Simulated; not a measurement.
# EuGe3Rh (I4mm): band structure with PBEsol

Aim: the band structure of EuGe3Rh with PBEsol.

Program: an electronic-structure code. These are calculated values, not measurements. Logs are shortened: lines on timing, memory, paths and dates and some standing lists are left out, and cuts for length are marked.

## 1. The structure

It takes space group I4mm (No. 107, tetragonal). Conventional cell: a = 4.410 Å, b = 4.410 Å, c = 10.070 Å, α = 90.00°, β = 90.00°, γ = 90.00°. Eu (site symmetry 4mm) has 12 Ge at 3.23 to 3.41 Å and 5 Rh at 3.48 to 3.49 Å as nearest neighbours. Around Rh (site symmetry 4mm) lie 5 Ge at 2.39 to 2.44 Å. Ge (site symmetry 4mm) is surrounded by 1 Rh at 2.39 Å and 4 Ge at 2.72 Å. Ge (site symmetry 2mm) has 2 Rh at 2.44 Å and 2 Ge at 2.72 Å as nearest neighbours.

The cell is a database's computed one.

## 2. Band structure, PBEsol, non-collinear spin, ferromagnetic start, spin-orbit coupling

The input, input.yaml:

```yaml
crystal:
  lattice:
    - [-2.20491697, 2.20491697, 5.03500191]
    - [2.20491697, -2.20491697, 5.03500191]
    - [2.20491697, 2.20491697, -5.03500191]
  atoms:
    - { symbol: Eu, position: [0.00195683, 0.00195683, 0.0], spin: 6.999, spin_axis: [4.041, 4.041, 4.041] }
    - { symbol: Rh, position: [0.3487667, 0.3487667, 0.0], spin: 0.599, spin_axis: [0.346, 0.346, 0.346] }
    - { symbol: Ge, position: [0.58653914, 0.58653914, 0.0] }
    - { symbol: Ge, position: [0.74426867, 0.24426867, 0.5] }
    - { symbol: Ge, position: [0.24426867, 0.74426867, 0.5] }
hamiltonian:
  xc: pbesol
  pseudopotentials: { kind: paw_fr }
magnetization:
  noncollinear: true
  spin_orbit: true
kpoints:
  mp_grid: { grid: [7, 7, 7] }
  band_path:
    path:
      - [[0.0, 0.0, 0.0], [0.0, 0.0, 0.5], [-0.0958860007, 0.0958860007, 0.5], [-0.2979430003, 0.2979430003, 0.2979430003], [0.0, 0.0, 0.0], [0.5, 0.5, -0.5], [0.2979430003, 0.7020569997, -0.2979430003], [0.0, 0.5, 0.0], [0.25, 0.25, 0.25], [0.5, 0.5, -0.0958860007], [0.5, 0.5, -0.5]]
      - [[0.0, 0.0, 0.5], [0.25, 0.25, 0.25]]
    npoints: 14
scf:
  occupations: { method: fermi_dirac, width: 0.05 }
  n_extra_bands: 12
output:
  forces: true
  stress: true
  eigenvalues: true
  fatbands: true
```

Potentials or basis: built-in PAW.

The run is started by

```sh
$ dft run input.yaml --threads 2 --pin off --max-ram 5632MiB --backend cpu --events-out ev --progress --plain --runs-dir out
```

The log of the run:

```text
Warning: output.stress: scf.convergence.dr2_threshold = 1e-7 eV (the SCF's general default) is looser than the 5e-10 eV advised for a printed stress (1e-10 eV for each atom of the cell: 5). What an SCF threshold leaves in a stress goes as its square root, and in the free energy as the threshold itself, and one threshold admits the most on a small cell: of the crystals measured, under no hybrid functional and no lock of the moments, on runs that ended without the residual-converged pass, on stresses that held no estimate of that error, the worst erred by over 100 MPa in a component at 1e-7 eV an atom and by under 5 at 1e-10. Set scf.convergence.dr2_threshold to 5e-10 eV or tighter. The threshold is an SCF's pass mark: one that does not reach it within its budget of iterations ends unconverged, or closes short of it on a stop that the run arms, and scf.convergence.dr2_threshold's page says what that costs each kind of run
Warning: RAYON_NUM_THREADS=2 ignored (pool sized by the plan → 2); use --threads N
Eu: projections on atomic orbitals take those of the free atom [Kr 4d10] 4f7 5s2 5p6 5d0 6s2, of charge +0.00 (hamiltonian.pseudopotentials.projection_atoms); the dataset's partial waves leave at most 9.9e-4 of an orbital's norm unspanned inside its sphere
scf.n_extra_bands = 12 over 76 filled bands (N_el = 76.0): the run solves 88 bands
Engine: dft, x86_64-unknown-linux-gnu
Pseudopotentials: kind: paw_fr
Pseudopotential: Eu, paw_fr, valence charge 17, recommended cutoff 420 eV (normal), Eu.paw#standard-fr
Pseudopotential: Rh, paw_fr, valence charge 17, recommended cutoff 420 eV (normal), Rh.paw#standard-fr
Pseudopotential: Ge, paw_fr, valence charge 14, recommended cutoff 420 eV (normal), Ge.paw#standard-fr
Functional definition: PBEsol
  exchange = pbesol_x
  correlation = pbesol_c
Crystal: 5 atoms, lattice volume = 97.914 Å³
Basis set: ecut = 420 eV, 1929 PW (Γ), exchange–correlation on 80×80×80 points (8 copies of the dense FFT grid, shifted against one another)
Bands: 88, of which v1, the nominal top of the filled ones, is band 76 counted from 1 (75 counted from 0)
Symmetry: 1 space group operations + 1 with time reversal
Magnetic group: BNS 8.34 (UNI 41), of the structure as read, at distance tolerance 4.6e-5 Å
k-points: 175 of 343 (time reversal used)
Projection manifold: j_resolved (fully-relativistic pseudo-atomic orbitals)
Non-local potential: Eu, projectors of the file, l = 0: 3, l = 1: 4, l = 2: 4, l = 3: 6
Non-local potential: Rh, projectors of the file, l = 0: 3, l = 1: 4, l = 2: 4, l = 3: 2
Non-local potential: Ge, projectors of the file, l = 0: 2, l = 1: 4, l = 2: 6, l = 3: 2
PAW form: soft (Blöchl's): semilocal exchange-correlation on the pseudo side does not see the compensation charge
PAW frozen core: Eu, regenerated for the run's functional, and the local potential with it (the file was generated under x = pbe(κ = 0.804, μ = 0.2195149727645171), c = pbe(β = 0.06672455060314922))
PAW frozen core: Rh, regenerated for the run's functional, and the local potential with it (the file was generated under x = pbe(κ = 0.804, μ = 0.2195149727645171), c = pbe(β = 0.06672455060314922))
PAW frozen core: Ge, regenerated for the run's functional, and the local potential with it (the file was generated under x = pbe(κ = 0.804, μ = 0.2195149727645171), c = pbe(β = 0.06672455060314922))
PAW one-centre angular grid: Eu, 590 points (default); XC on 64 Gauss nodes
PAW one-centre angular grid: Rh, 590 points (default); XC on 64 Gauss nodes
PAW one-centre angular grid: Ge, 590 points (default); XC on 64 Gauss nodes
Initial density: superposition of atomic densities (chi_scale 0.1, normalization cell)
Starting moments: Σ|m| = 7.598 μB on 2 of 5 sites
[... 48 lines left out ...]
SCF iter  43: F=-27778.359099 eV  HF=-27778.359100 eV  |F-HF|=1.06e-6  |Δ(HF+E_count)|=   4.19e-6  Δρ=3.01e-5  dr2=1.02e-6  dr2_m=1.43e-7  ethr=5.28e-10  |M|=6.66e0 ∫|m|=6.84e0 μB  |m|>n=0.0e0 m-floor=0.0e0 τ_xc=4.0e-4 mc-row=0.0e0  β_m=0.77  ⟨swp⟩=6.1  Hψ=68577  notcnv=0  defer=733
SCF iter  44: F=-27778.359100 eV  HF=-27778.359101 eV  |F-HF|=8.23e-7  |Δ(HF+E_count)|=   1.24e-6  Δρ=3.09e-5  dr2=8.47e-7  dr2_m=2.15e-7  ethr=5.28e-10  |M|=6.66e0 ∫|m|=6.84e0 μB  |m|>n=0.0e0 m-floor=0.0e0 τ_xc=4.0e-4 mc-row=0.0e0  β_m=0.88  ⟨swp⟩=5.2  Hψ=54856  notcnv=0  defer=733
SCF iter  45: F=-27778.359100 eV  HF=-27778.359102 eV  |F-HF|=1.96e-6  |Δ(HF+E_count)|=   1.00e-6  Δρ=4.37e-5  dr2=1.77e-6  dr2_m=4.12e-7  ethr=5.28e-10  |M|=6.66e0 ∫|m|=6.84e0 μB  |m|>n=0.0e0 m-floor=0.0e0 τ_xc=4.0e-4 mc-row=0.0e0  β_m=0.94  ⟨swp⟩=5.4  Hψ=54356  notcnv=0  defer=733
SCF iter  46: F=-27778.359102 eV  HF=-27778.359103 eV  |F-HF|=8.57e-7  |Δ(HF+E_count)|=   3.88e-7  Δρ=2.83e-5  dr2=7.57e-7  dr2_m=1.46e-7  ethr=5.28e-10  |M|=6.66e0 ∫|m|=6.84e0 μB  |m|>n=0.0e0 m-floor=0.0e0 τ_xc=4.0e-4 mc-row=0.0e0  β_m=0.96  ⟨swp⟩=5.2  Hψ=54215  notcnv=0  defer=733
SCF iter  47: F=-27778.359102 eV  HF=-27778.359103 eV  |F-HF|=1.68e-7  |Δ(HF+E_count)|=   2.93e-8  Δρ=1.18e-5  dr2=1.51e-7  dr2_m=2.85e-8  ethr=5.28e-10  |M|=6.66e0 ∫|m|=6.84e0 μB  |m|>n=0.0e0 m-floor=0.0e0 τ_xc=3.9e-4 mc-row=0.0e0  β_m=0.73  ⟨swp⟩=3.7  Hψ=41284  notcnv=0  defer=731
SCF iter  48: F=-27778.359103 eV  HF=-27778.359103 eV  |F-HF|=6.98e-9  |Δ(HF+E_count)|=   3.24e-8  Δρ=3.34e-6  dr2=3.73e-9  dr2_m=2.00e-9  ethr=1.32e-10  |M|=6.66e0 ∫|m|=6.84e0 μB  |m|>n=0.0e0 m-floor=0.0e0 τ_xc=3.9e-4 mc-row=0.0e0  ⟨swp⟩=16.0  Hψ=128756  notcnv=0
at 12 of the mixer's solves, the last at iteration 42, it left a direction of its history that read negative out of its fit and stepped the other way along it
SCF 1 converged in 48 iterations: F = -27778.359103 eV  dr2 = 3.73e-9
NSCF: frozen V_eff on 156 k-points
SCF converged after 48 iterations
Magnetization: |M| = 6.6574 μB,  M = (+0.0011, +0.0011, +6.6574) μB
Absolute magnetization: 6.8379 μB (∫|m|, with the PAW one-centre terms)
Moment direction: turned by 0.9543 rad
  site 0: m = (+0.0010, +0.0010, +6.6010) μB, |m| = 6.6010 μB  (R = 1.33 Å)
  site 1: m = (-0.0000, -0.0000, -0.0288) μB, |m| = 0.0288 μB  (R = 0.99 Å)
  site 2: m = (-0.0000, -0.0000, -0.0096) μB, |m| = 0.0096 μB  (R = 0.99 Å)
  site 3: m = (-0.0000, -0.0000, -0.0115) μB, |m| = 0.0115 μB  (R = 1.01 Å)
  site 4: m = (-0.0000, -0.0000, -0.0115) μB, |m| = 0.0115 μB  (R = 1.01 Å)
Free energy (F): -27778.359103 eV
Harris-Foulkes:  -27778.359103 eV  (|F-HF|=6.98e-9)
Internal energy: -27778.326377 eV  (E = F + TS)
E sigma→0 (E₀):  -27778.342740 eV
Entropy (-TS):   -0.032725 eV (-6.545 meV/atom)
Fermi energy:    13.303922 eV
--- Per-component energies (eV) ---
  E_band       = -449.333026
  E_kinetic    = 1267.305976
  E_local      = -10407.231896  (includes V_loc(G=0)·N_el)
  E_nonlocal   = 2081.281566
  E_hartree    = 4357.801773
  E_xc         = -626.082687
  E_vxc        = -680.536106  (∫ρ·V_xc dr)
  E_paw        = -15752.749447  (= ΣΔE_a)
  E_vpaw       = -1425.758429  (= ΣTr[D̂ρ^β])
  E_aug_tail   = 0.001744  (compensation charges beyond the density's cutoff)
  E_ewald      = -8702.282675
  E_core_change = 3.629269  (= ΣΔE_core)
  E_smearing   = -0.032725  (= −TS)
  E_closure    = -0.000000  (closes the sum)
  Σ components = -27778.359103   (vs F -27778.359103, Δ=0.00e0)
--- Forces (eV/Å), atoms counted from 1 ---
  atom   1  Eu    -0.00000006    -0.00000006     0.05777586
  atom   2  Rh     0.00000079     0.00000079    -0.04125726
  atom   3  Ge    -0.00000066    -0.00000066    -0.15474414
  atom   4  Ge     0.00000103    -0.00000066     0.06911314
  atom   5  Ge    -0.00000066     0.00000103     0.06911314
  max |Σ_I F_I| component: 7.28e-7 eV/Å
--- Stress (GPa, compression-positive) ---
       -2.831728      -0.000004      -0.000000
       -0.000004      -2.831728      -0.000000
       -0.000000      -0.000000      -2.880088
  P = ⅓ Tr σ = -2.8478 GPa (-28.478 kbar)
--- Band table (eV; the first three rows and the last of 175) ---
  k-point 0: bands = ["-64.9955", "-64.9736", "-35.6641", "-35.6589", "-31.7602", "-31.7520", "-31.7417", "-31.7390", "-27.9001", "-24.9468", "-11.4754", "-11.4743", "-11.4636", "-11.4630", "-11.3999", "-11.3999", "-11.3891", "-11.3890", "-11.3790", "-11.3773", "-11.3532", "-11.3525", "-10.8991", "-10.8970", "-10.8879", "-10.8874", "-10.8634", "-10.8622", "-10.8350", "-10.8344", "-10.8141", "-10.8119", "-10.8054", "-10.8045", "-10.7681", "-10.7668", "-10.7517", "-10.7516", "-10.7511", "-10.7497", "-8.8672", "-8.1911", "-5.4924", "-4.4888", "-3.9161", "-3.3910", "1.4552", "1.4817", "6.2763", "6.2991", "6.3930", "6.4039", "8.8150", "8.8362", "8.8504", "8.8744", "9.8835", "9.9964", "10.6151", "10.6906", "10.8880", "10.9074", "11.0204", "11.0364", "12.0222", "12.0733", "12.1295", "12.1807", "12.4647", "12.7456", "12.7688", "12.9292", "12.9858", "13.0016", "13.1116", "13.7919", "14.0432", "14.1201", "14.2617", "14.5481", "14.6543", "14.7669", "14.8825", "16.5766", "17.0983", "17.1165", "17.3017", "17.3561"]
  k-point 1: bands = ["-64.9955", "-64.9736", "-35.6642", "-35.6589", "-31.7605", "-31.7520", "-31.7417", "-31.7393", "-27.8992", "-24.9455", "-11.4739", "-11.4722", "-11.4645", "-11.4620", "-11.4013", "-11.3987", "-11.3911", "-11.3907", "-11.3799", "-11.3753", "-11.3543", "-11.3503", "-10.8998", "-10.8934", "-10.8887", "-10.8850", "-10.8665", "-10.8580", "-10.8425", "-10.8354", "-10.8193", "-10.8101", "-10.8003", "-10.7999", "-10.7737", "-10.7668", "-10.7548", "-10.7537", "-10.7520", "-10.7485", "-8.8754", "-8.1931", "-5.5140", "-4.5025", "-3.9140", "-3.4252", "1.7682", "1.8074", "5.8680", "5.8790", "6.2565", "6.2746", "8.5491", "8.5866", "9.0378", "9.0812", "10.1710", "10.2843", "10.5675", "10.5931", "10.8627", "10.9787", "11.1549", "11.2161", "12.0946", "12.2360", "12.3258", "12.3560", "12.4616", "12.5900", "12.6463", "12.7897", "12.8169", "12.9688", "13.0243", "13.0908", "13.1828", "13.2037", "13.4622", "15.1432", "15.3889", "15.9159", "15.9898", "16.1856", "16.2713", "17.1554", "17.1611", "17.1763"]
  k-point 2: bands = ["-64.9955", "-64.9736", "-35.6644", "-35.6592", "-31.7613", "-31.7519", "-31.7417", "-31.7401", "-27.8974", "-24.9428", "-11.4723", "-11.4700", "-11.4638", "-11.4604", "-11.4015", "-11.4006", "-11.3954", "-11.3946", "-11.3782", "-11.3735", "-11.3540", "-11.3486", "-10.8996", "-10.8922", "-10.8863", "-10.8801", "-10.8685", "-10.8572", "-10.8518", "-10.8428", "-10.8173", "-10.8062", "-10.7936", "-10.7914", "-10.7817", "-10.7686", "-10.7598", "-10.7575", "-10.7537", "-10.7493", "-8.8938", "-8.1977", "-5.5578", "-4.5293", "-3.9101", "-3.4896", "2.6287", "2.6763", "5.0948", "5.1028", "5.9351", "5.9548", "8.4126", "8.4690", "9.4258", "9.4874", "9.7149", "9.7783", "10.1752", "10.2910", "10.6766", "10.8690", "11.4394", "11.5222", "11.5749", "11.6474", "11.7316", "11.8009", "12.2461", "12.3875", "12.5889", "12.7641", "12.8052", "12.9654", "13.0014", "13.1028", "13.1414", "14.7667", "14.8163", "15.0887", "15.2118", "16.1880", "16.5522", "16.9801", "17.0988", "17.1316", "17.1730", "17.4438"]
  k-point 174: bands = ["-64.9955", "-64.9735", "-35.6645", "-35.6593", "-31.7617", "-31.7520", "-31.7417", "-31.7404", "-27.8966", "-24.9418", "-11.4719", "-11.4702", "-11.4622", "-11.4601", "-11.4020", "-11.3998", "-11.3985", "-11.3966", "-11.3762", "-11.3738", "-11.3526", "-11.3489", "-10.8998", "-10.8926", "-10.8852", "-10.8778", "-10.8675", "-10.8617", "-10.8518", "-10.8467", "-10.8140", "-10.8020", "-10.7933", "-10.7907", "-10.7806", "-10.7697", "-10.7624", "-10.7592", "-10.7543", "-10.7499", "-8.9022", "-8.2021", "-5.5744", "-4.5438", "-3.9199", "-3.5115", "3.4021", "3.4432", "4.4953", "4.5399", "5.5977", "5.6179", "8.6513", "8.7317", "9.1512", "9.2048", "9.5605", "9.6191", "10.0677", "10.1859", "10.4702", "10.5891", "10.9319", "10.9873", "11.5762", "11.6849", "12.0541", "12.2087", "12.4134", "12.6027", "12.6580", "12.7602", "12.8274", "12.9781", "13.0089", "13.1203", "13.1529", "15.3932", "15.4197", "15.5480", "15.7681", "16.2383", "16.3128", "16.6774", "16.7741", "17.1289", "17.2224", "17.4548"]
```

It took 13 min on 2 threads of Intel Xeon 6975P-C (Granite Rapids), shared host; peak memory 2.6 GiB.

Results:

- Free energy: -27778.3591 eV
- Pressure: -2.8 GPa
- Largest force: 0.155 eV/Å
- Band gap on the k mesh: none (metal or under the smearing width)
- Net moment: 6.66 μB per cell
- Absolute moment: 6.84 μB per cell

Forces in eV/Å, atoms in the order of the input:
```
Eu   0.000  0.000  0.058
Rh   0.000  0.000 -0.041
Ge   0.000  0.000 -0.155
Ge   0.000  0.000  0.069
Ge   0.000  0.000  0.069
```

Levels at the corners of the path, in eV from the Fermi level:
```csv
point,band 73,band 74,band 75,band 76,band 77,band 78,band 79,band 80,band 81,band 82
Γ,-0.32,-0.30,-0.19,0.49,0.74,0.82,0.96,1.24,1.35,1.46
X,-0.50,-0.34,-0.32,-0.20,-0.17,2.48,2.59,3.15,3.22,3.61
Y,-0.49,-0.34,-0.31,-0.20,-0.16,2.28,2.44,2.98,2.99,3.40
S,-0.28,-0.20,-0.18,0.19,0.34,1.16,1.23,1.84,1.94,2.90
Γ,-0.32,-0.30,-0.19,0.49,0.74,0.82,0.96,1.24,1.35,1.46
Z,-0.17,-0.12,-0.09,1.48,1.57,1.66,1.84,1.94,2.04,2.14
S1,-0.28,-0.20,-0.18,0.19,0.34,1.16,1.23,1.84,1.94,2.90
N,-0.32,-0.25,-0.12,0.04,0.35,0.70,0.85,1.85,1.96,2.11
P,-0.49,-0.34,-0.31,-0.20,-0.17,1.80,1.91,3.27,3.31,3.33
Y1,-0.49,-0.34,-0.31,-0.20,-0.16,2.28,2.44,2.98,2.99,3.40
Z,-0.17,-0.12,-0.09,1.48,1.57,1.66,1.84,1.94,2.04,2.14
X,-0.50,-0.34,-0.32,-0.20,-0.17,2.48,2.59,3.15,3.22,3.61
P,-0.49,-0.34,-0.31,-0.20,-0.17,1.80,1.91,3.27,3.31,3.33
```

Moments on the atoms (μB; x, y, z):
```
Eu   0.00  0.00  6.25
Rh   0.00  0.00 -0.03
Ge   0.00  0.00 -0.01
Ge   0.00  0.00 -0.01
Ge   0.00  0.00 -0.01
```

Caveat: without U or exact exchange the f levels are misplaced, which can close gaps and shift moments and volumes; the PAW data sets come from PBE, with cores solved anew for the run's functional, which leaves a small shift of forces and pressure; the thresholds are loose for stress. The state reached can hang on the start; a lower one may exist.
